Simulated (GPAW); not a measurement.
# Ge (Fd-3m) in GPAW: notebook

The runs below take Ge through equation of state, band structure, with BLYP+D3, LDA.

Everything below comes from runs of GPAW 26.7.0. Logs are shortened: lines on timing, memory, paths and dates and some standing lists are left out, and cuts for length are marked. The log counts tension as positive stress, the text compression.

### Step 1. The crystal as given

It takes space group Fd-3m (No. 227, cubic). Conventional cell: a = 5.658 Å, b = 5.658 Å, c = 5.658 Å, α = 90.00°, β = 90.00°, γ = 90.00°. Ge (site symmetry -43m) is surrounded by 4 Ge at 2.45 Å.

### Step 2. Equation of state, BLYP+D3

Contents of run.py:

```python
from ase.calculators.mixing import SumCalculator
from ase.eos import EquationOfState
from ase.io import Trajectory, read
from ase.units import GPa
from dftd3.ase import DFTD3
from gpaw import GPAW, PW, setup_paths

setup_paths.insert(0, '.')

atoms = read('Ge.xyz')

traj = Trajectory('eos.traj', 'w')
volumes, energies = [], []
for x in [0.94, 0.96, 0.98, 1.0, 1.02, 1.04, 1.06]:
    a = atoms.copy()
    a.set_cell(atoms.cell * x**(1 / 3), scale_atoms=True)
    calc = GPAW(mode=PW(600),
                xc='BLYP',
                kpts={'size': (8, 8, 8), 'gamma': True},
                occupations={'name': 'fermi-dirac', 'width': 0.05},
                nbands=11,
                convergence={'density': 1e-05, 'energy': 1e-05},
                eigensolver='davidson',
                maxiter=150,
                txt=f'eos-{x:.2f}.txt')
    a.calc = SumCalculator([calc, DFTD3(method='blyp', damping='d3zero')])
    energies.append(a.get_potential_energy())
    volumes.append(a.get_volume())
    p = -a.get_stress()[:3].mean() / GPa
    calc.write(f'eos-{x:.2f}.gpw')
    traj.write(a)
    print(f'{x:.2f} {volumes[-1]:10.4f} A^3 {energies[-1]:14.6f} eV {p:9.3f} GPa', flush=True)

v0, e0, B = EquationOfState(volumes, energies, eos='birchmurnaghan').fit()
print(f'V0 = {v0:.4f} A^3, E0 = {e0:.6f} eV, B0 = {B / GPa:.2f} GPa')
```

Contents of Ge.xyz:

```xyz
2
Lattice="0.0000000000 2.8289100000 2.8289100000 2.8289100000 0.0000000000 2.8289100000 2.8289100000 2.8289100000 0.0000000000" Properties=species:S:1:pos:R:3 pbc="T T T"
Ge     4.2433650000      4.2433650000      4.2433650000
Ge     2.8289100000      2.8289100000      2.8289100000
```

Potentials or basis: PAW data sets generated in the run's folder for this functional, pw.

Command:

```sh
> gpaw-setup -f BLYP Ge
> OMP_NUM_THREADS=1 python run.py
```

Output:

```text
__  _  _
 | _ |_)|_||  |
 |__||  | ||/\| - 26.7.0

Input parameters:
  mode=PW(ecut=600.0),
  convergence={'density': 1e-05, 'energy': 1e-05},
  eigensolver=Davidson(niter=2),
  kpts=MonkhorstPack(size=(8, 8, 8), gamma=True),
  maxiter=150,
  nbands=11,
  occupations=Occupations(name='fermi-dirac', width=0.05),
  xc=XC(name='BLYP')

Diagonalizing LCAO Hamiltonian
Converting LCAO to pw mode

           Ge

       Ge

Atoms  # Å, Bohr magnetons
|   | symbol |        x |        y |        z |    initial magnetic moments |
|---|--------|----------|----------|----------|-----------------------------|
| 0 |     Ge | 4.156741 | 4.156741 | 4.156741 | ( 0.0000,  0.0000,  0.0000) |
| 1 |     Ge | 2.771161 | 2.771161 | 2.771161 | ( 0.0000,  0.0000,  0.0000) |

Unit cell  # Å
| periodic |        x |        y |        z |  lengths |    angles |
|----------|----------|----------|----------|----------|-----------|
|      yes | 0.000000 | 2.771161 | 2.771161 | 3.919013 | 60.000000 |
|      yes | 2.771161 | 0.000000 | 2.771161 | 3.919013 | 60.000000 |
|      yes | 2.771161 | 2.771161 | 0.000000 | 3.919013 | 60.000000 |

Number of symmetries: 24
Symmetry operations  # r_c * U_cc + t_c -> r_c
|    | kind |            matrix            |
|----|------|------------------------------|
|  0 |  E   |  1, 0, 0,  0, 1, 0,  0, 0, 1 |
|  1 |  σ   |  1, 0, 0,  0, 0, 1,  0, 1, 0 |
|  2 |  σ   |  1, 0,-1,  0, 1,-1,  0, 0,-1 |
|  3 |  C3  |  1, 0,-1,  0, 0,-1,  0, 1,-1 |
|  4 |  C3  |  1,-1, 0,  0,-1, 1,  0,-1, 0 |
|  5 |  σ   |  1,-1, 0,  0,-1, 0,  0,-1, 1 |
|  6 |  σ   |  0, 1, 0,  1, 0, 0,  0, 0, 1 |
|  7 |  C3  |  0, 1, 0,  0, 0, 1,  1, 0, 0 |
|  8 |  C2  |  0, 1,-1,  1, 0,-1,  0, 0,-1 |
|  9 |  S4  |  0, 1,-1,  0, 0,-1,  1, 0,-1 |
| 10 |  C3  |  0, 0, 1,  1, 0, 0,  0, 1, 0 |
| 11 |  σ   |  0, 0, 1,  0, 1, 0,  1, 0, 0 |
| 12 |  S4  |  0, 0,-1,  1, 0,-1,  0, 1,-1 |
| 13 |  C3  |  0, 0,-1,  0, 1,-1,  1, 0,-1 |
| 14 |  S4  |  0,-1, 1,  1,-1, 0,  0,-1, 0 |
| 15 |  C2  |  0,-1, 1,  0,-1, 0,  1,-1, 0 |
| 16 |  C3  |  0,-1, 0,  1,-1, 0,  0,-1, 1 |
| 17 |  S4  |  0,-1, 0,  0,-1, 1,  1,-1, 0 |
| 18 |  S4  | -1, 1, 0, -1, 0, 1, -1, 0, 0 |
| 19 |  C3  | -1, 1, 0, -1, 0, 0, -1, 0, 1 |
| 20 |  C3  | -1, 0, 1, -1, 1, 0, -1, 0, 0 |
| 21 |  S4  | -1, 0, 1, -1, 0, 0, -1, 1, 0 |
| 22 |  σ   | -1, 0, 0, -1, 1, 0, -1, 0, 1 |
| 23 |  C2  | -1, 0, 0, -1, 0, 1, -1, 1, 0 |

BZ-sampling:
  Number of BZ points: 512
  Number of IBZ points: 29

  Monkhorst-Pack size: [8, 8, 8]
  Monkhorst-Pack shift: [0.0625, 0.0625, 0.0625]

K-points  # in reciprocal-cell coordinates
|     |                                coordinates |     weight |
|-----|--------------------------------------------|------------|
|   0 | (  0.00000000,   0.00000000,   0.00000000) | 0.00195312 |
|   1 | (  0.12500000,   0.12500000,   0.00000000) | 0.01171875 |
|   2 | (  0.12500000,   0.12500000,   0.12500000) | 0.01562500 |
|   3 | (  0.25000000,   0.12500000,   0.12500000) | 0.02343750 |
|   4 | (  0.25000000,   0.25000000,   0.00000000) | 0.01171875 |
|   5 | (  0.25000000,   0.25000000,   0.12500000) | 0.04687500 |
|   6 | (  0.25000000,   0.25000000,   0.25000000) | 0.01562500 |
|   7 | (  0.37500000,   0.25000000,  -0.37500000) | 0.04687500 |
|   8 | (  0.37500000,   0.25000000,   0.12500000) | 0.04687500 |
|   9 | (  0.37500000,   0.25000000,   0.25000000) | 0.04687500 |
| ... |                                            |            |
|  28 | (  0.50000000,   0.50000000,   0.50000000) | 0.00781250 |

Plane wave coefficients: 1433
Cutoff: 600.0 eV

Spin-components: 1 (collinear spins)
Bands:           11
Projectors:      10
Spin-degeneracy: 2
Datatype:        complex128

Parallelization:
  kpt:    1
  domain: 1
  band:   1

Density:
  Valence electrons: 8.0
  Components: 1
  Grid points: [24 24 24]
  Charge: 0.0  # |e|

Potential:
  Grid points: [24 24 24]

species:
  Ge:
    name:    Germanium
    Z:       32.0
    valence: 4
    core:    28
    charge:  0.0  # [|e|]
    compensation charges:
      type: gauss
      rc: 0.32  # [Å]
      lmax: 2
    cutoffs:
      filter: 1.77  # [Å]
      core: 3.42  # [Å]
    projectors
    | kind |    occ | energy [eV] | rcut [Å] |
    |------|--------|-------------|----------|
    |   4s |  2.000 |     -11.662 |    1.005 |
    |   4p |  2.000 |      -3.790 |    1.005 |
    |    s |        |      15.550 |    1.005 |
    |    p |        |      23.421 |    1.005 |
    |    d |        |       0.000 |    1.005 |

    Using partial waves for Ge as LCAO basis

Reference energy: -114217.162707  # eV

eigensolver:
  Davidson
  Converge bands: occupied
  niter=2

density mixing:
  MSR1-Mixer
  Pratt-step length: 0.05
  Maximum mixing coefficient: 0.75
  Old densities: 10
  SVD Regularization: 0.005
  Good broyden scale: 1.0
  Trust region scale: 1.0
  Backstep threshold: 4.0
  History deletion threshold: 6.0
  Fourier metric: weight=20.0, sigma=0.015

occupation numbers:
  Fermi-Dirac:
    width: 0.0500  # eV

poisson solver:
  ecut: 4800.0  # eV

xc functional:
  name: BLYP with 2 nearest neighbor stencil

convergence criteria:
- Maximum integral of absolute [dens]ity change: 1e-05 electrons / valence electron
- Maximum [total energy] change in last 3 cyles: 1e-05 eV / valence electron
- Maximum integral of absolute [eigenst]ate change: 4e-08 eV^2 / valence electron
maximum number of iterations: 150

SCF iterations
|iter     | |      energy | eigst |  dens |
|---------|-|-------------|-------|-------|
|iter:   1| |   -7.416269 | -0.34 |       |
|iter:   2| |   -7.408498 | -2.52 | -0.88 |
|iter:   3| |   -7.338139 | -2.37 | -0.90 |
|iter:   4| |   -7.339508 | -3.49 | -1.54 |
|iter:   5| |   -7.339593 | -4.66 | -2.15 |
|iter:   6| |   -7.339596 | -5.85 | -3.33 |
|iter:   7| |   -7.339597c| -6.73 | -3.75 |
|iter:   8| |   -7.339597c| -7.66c| -5.14c|

Converged in 8 steps
Energy contributions relative to reference atoms: (reference = -114217.162707)

Energy contributions:
  Kinetic:          41.653255
  Coulomb:         -36.710375
  Zero:              0.016841
  External:          0.000000
  Xc:              -12.299232
  Entropy:          -0.000170
  Spinorbit:         0.000000
  ----------------------------
  Free energy:      -7.339682
  Extrapolated:     -7.339597

dipole moment: (3.675922, 3.675922, 3.675922)  # |e|*Ang

Fermi level: 7.262
Eigenvalues  # (at kpt = [0.000, 0.000, 0.000])
| band index |      eig [eV] | occ [0-2] |
|------------|---------------|-----------|
|          0 |        -6.171 |     2.000 |
|          1 |         7.086 |     1.942 |
|          2 |         7.086 |     1.942 |
|          3 |         7.086 |     1.942 |
|          4 |         7.532 |     0.009 |
|          5 |         9.706 |     0.000 |
|          6 |         9.706 |     0.000 |
|          7 |         9.706 |     0.000 |
|          8 |        13.986 |     0.000 |
|          9 |        16.796 |     0.000 |
|         10 |        18.112 |     0.000 |

Gap: 0.376 eV
Transition (v -> c):
  (s=0, k=0, n=3, [0.00, 0.00, 0.00]) -> (s=0, k=28, n=4, [0.50, 0.50, 0.50])
Direct/indirect transitions are different
Direct gap: 0.445 eV
Transition at: (s=0, k=0, n=3, [0.00, 0.00, 0.00])

Stress tensor  # eV/Ang^3
|         x |         y |         z |
|-----------|-----------|-----------|
| -0.083581 |  0.000000 |  0.000000 |
|  0.000000 | -0.083581 | -0.000000 |
|  0.000000 | -0.000000 | -0.083581 |

# Writing to eos-0.94.gpw (mode='')
```

Wall time 71 s (1 thread of AMD EPYC 7R43 (Zen 3), shared host); peak memory 0.25 GiB.

What came out:

| Quantity | Value |
| --- | --- |
| Equilibrium volume | 24.95 Å³/atom (rough: see the caveat) |
| Bulk modulus | 51 GPa (rough) |

Energy against volume, from the lowest point:
```csv
volume (Å³/atom),energy (meV/atom)
21.281,110.87
21.733,80.21
22.186,55.16
22.639,35.05
23.092,19.45
23.545,7.92
23.997,0.00
```

Caveat: the minimum lies near or beyond the end of the volumes run.

### Step 3. Band structure, LDA

Contents of run.py:

```python
from ase import Atoms
from ase.dft.bandgap import bandgap
from ase.io import write
from ase.units import GPa
from gpaw import GPAW, PW

atoms = Atoms(['Ge', 'Ge'],
              cell=[[0.0, 2.82891, 2.82891],
                    [2.82891, 0.0, 2.82891],
                    [2.82891, 2.82891, 0.0]],
              scaled_positions=[[0.75, 0.75, 0.75],
                                [0.5, 0.5, 0.5]],
              pbc=True)

calc = GPAW(mode=PW(800),
            xc='LDA',
            kpts={'size': (8, 8, 8), 'gamma': True},
            occupations={'name': 'fermi-dirac', 'width': 0.05},
            setups='hgh',
            nbands=-7,
            convergence={'density': 1e-05, 'energy': 1e-05},
            maxiter=150,
            txt='gpaw.txt')
atoms.calc = calc
energy = atoms.get_potential_energy()
forces = atoms.get_forces()
stress = atoms.get_stress()
calc.write('gs.gpw')
write('result.traj', atoms)
print(f'Energy: {energy:.6f} eV')
print('Forces (eV/A):')
print(forces.round(4))
print('Stress (GPa):', (stress / GPa).round(3))
print('Fermi level:', round(calc.get_fermi_level(), 4), 'eV')
print(f'Gap: {bandgap(calc)[0]:.4f} eV, direct: {bandgap(calc, direct=True)[0]:.4f} eV')

path = atoms.cell.bandpath('GXWKGLUWLK,UX', npoints=80, eps=1e-4)
bs_calc = calc.fixed_density(kpts=path, symmetry='off', nbands=-17,
                             convergence={'bands': 'CBM+6.0', 'eigenstates': 1e-6}, txt='bands.txt')
bs = bs_calc.band_structure()
bs.write('bs.json')
print(f'Gap on the path: {bandgap(bs_calc)[0]:.4f} eV')
```

Potentials or basis: HGH pseudopotentials, pw.

Command:

```sh
> OMP_NUM_THREADS=1 python run.py
```

gpaw.txt:

```text
__  _  _
 | _ |_)|_||  |
 |__||  | ||/\| - 26.7.0

Input parameters:
  mode=PW(ecut=800.0),
  convergence={'density': 1e-05, 'energy': 1e-05},
  kpts=MonkhorstPack(size=(8, 8, 8), gamma=True),
  maxiter=150,
  nbands=-7,
  occupations=Occupations(name='fermi-dirac', width=0.05),
  setups={'default': 'hgh'},
  xc=XC(name='LDA')

Diagonalizing LCAO Hamiltonian
Converting LCAO to pw mode

           Ge

       Ge

Atoms  # Å, Bohr magnetons
|   | symbol |        x |        y |        z |    initial magnetic moments |
|---|--------|----------|----------|----------|-----------------------------|
| 0 |     Ge | 4.243365 | 4.243365 | 4.243365 | ( 0.0000,  0.0000,  0.0000) |
| 1 |     Ge | 2.828910 | 2.828910 | 2.828910 | ( 0.0000,  0.0000,  0.0000) |

Unit cell  # Å
| periodic |        x |        y |        z |  lengths |    angles |
|----------|----------|----------|----------|----------|-----------|
|      yes | 0.000000 | 2.828910 | 2.828910 | 4.000683 | 60.000000 |
[... 145 lines left out ...]
|iter:   8| | -217.591156c| -9.09c| -5.23c|

Converged in 8 steps
Energy contributions relative to reference atoms: (reference = 0.000000)

Energy contributions:
  Kinetic:         103.403389
  Coulomb:        -257.466227
  Zero:              0.000000
  External:          0.000000
  Xc:              -63.527898
  Entropy:          -0.000839
  Spinorbit:         0.000000
  ----------------------------
  Free energy:    -217.591576
  Extrapolated:   -217.591156

dipole moment: (3.458210, 3.458210, 3.458210)  # |e|*Ang

Fermi level: 4.156
Eigenvalues  # (at kpt = [0.000, 0.000, 0.000])
| band index |      eig [eV] | occ [0-2] |
|------------|---------------|-----------|
|          0 |        -8.614 |     2.000 |
|          1 |         4.080 |     1.641 |
|          2 |         4.139 |     1.171 |
|          3 |         4.139 |     1.171 |
|          4 |         4.139 |     1.171 |
|          5 |         6.739 |     0.000 |
|          6 |         6.739 |     0.000 |
|          7 |         6.739 |     0.000 |
|          8 |        10.481 |     0.000 |
|          9 |        13.663 |     0.000 |
|         10 |        13.664 |     0.000 |

No gap
No difference between direct/indirect transitions

Forces  # eV/Ang
|       x |        y |       z |
|---------|----------|---------|
| 0.00000 | -0.00000 | 0.00000 |  # Ge   0
| 0.00000 |  0.00000 | 0.00000 |  # Ge   1

Stress tensor  # eV/Ang^3
|        x |         y |         z |
|----------|-----------|-----------|
| 0.017340 |  0.000000 |  0.000000 |
| 0.000000 |  0.017340 | -0.000000 |
| 0.000000 | -0.000000 |  0.017340 |

# Writing to gs.gpw (mode='')
```

bands.txt:

```text
Diagonalizing LCAO Hamiltonian
Converting LCAO to pw mode
convergence criteria:
- Maximum integral of absolute [eigenst]ate change: 1e-06 eV^2 / valence electron
maximum number of iterations: 150

SCF iterations
|iter     | |      energy | eigst |  dens |
[... 85 lines left out ...]
         [0.41666667, 0.41666667, 0.66666667],
         [0.40277778, 0.40277778, 0.69444444],
         [0.38888889, 0.38888889, 0.72222222],
         [0.375     , 0.375     , 0.75      ],
         [0.625     , 0.25      , 0.625     ],
         [0.59375   , 0.1875    , 0.59375   ],
         [0.5625    , 0.125     , 0.5625    ],
         [0.53125   , 0.0625    , 0.53125   ],
         [0.5       , 0.        , 0.5       ]])),
  maxiter=150,
  nbands=-17,
  occupations=Occupations(name='fermi-dirac', width=0.05),
  setups={'default': 'hgh'},
  symmetry=Symmetry(point_group=False, time_reversal=False),
  xc=XC(name='LDA')
```

Wall time 56 s (1 thread of AMD EPYC 7R43 (Zen 3), shared host); peak memory 0.27 GiB.

Results:

```
Free energy             : -217.5916 eV
Pressure                : -2.8 GPa
Band gap along the path : none (metal or under the smearing width)
```

Levels at the corners of the path, in eV from the Fermi level:
```csv
point,band 2,band 3,band 4,band 5,band 6,band 7
Γ,-0.08,-0.02,-0.02,-0.02,2.58,2.58
X,-8.92,-3.05,-3.05,0.70,0.70,9.48
W,-8.83,-3.89,-3.89,4.32,4.32,4.68
K,-8.34,-4.32,-2.61,1.11,4.07,7.19
Γ,-0.08,-0.02,-0.02,-0.02,2.58,2.58
L,-7.62,-1.39,-1.39,0.11,3.76,3.76
U,-8.34,-4.32,-2.61,1.11,4.07,7.19
W,-8.83,-3.89,-3.89,4.32,4.32,4.68
L,-7.62,-1.39,-1.39,0.11,3.76,3.76
K,-8.34,-4.32,-2.61,1.11,4.07,7.19
U,-8.34,-4.32,-2.61,1.11,4.07,7.19
X,-8.92,-3.05,-3.05,0.70,0.70,9.48
```

Caveat: HGH potentials are hard and often keep d shells in the core, so these values are rough; this crystal is a semiconductor, whose small gap the functional closes, so the metal is an error of the method.
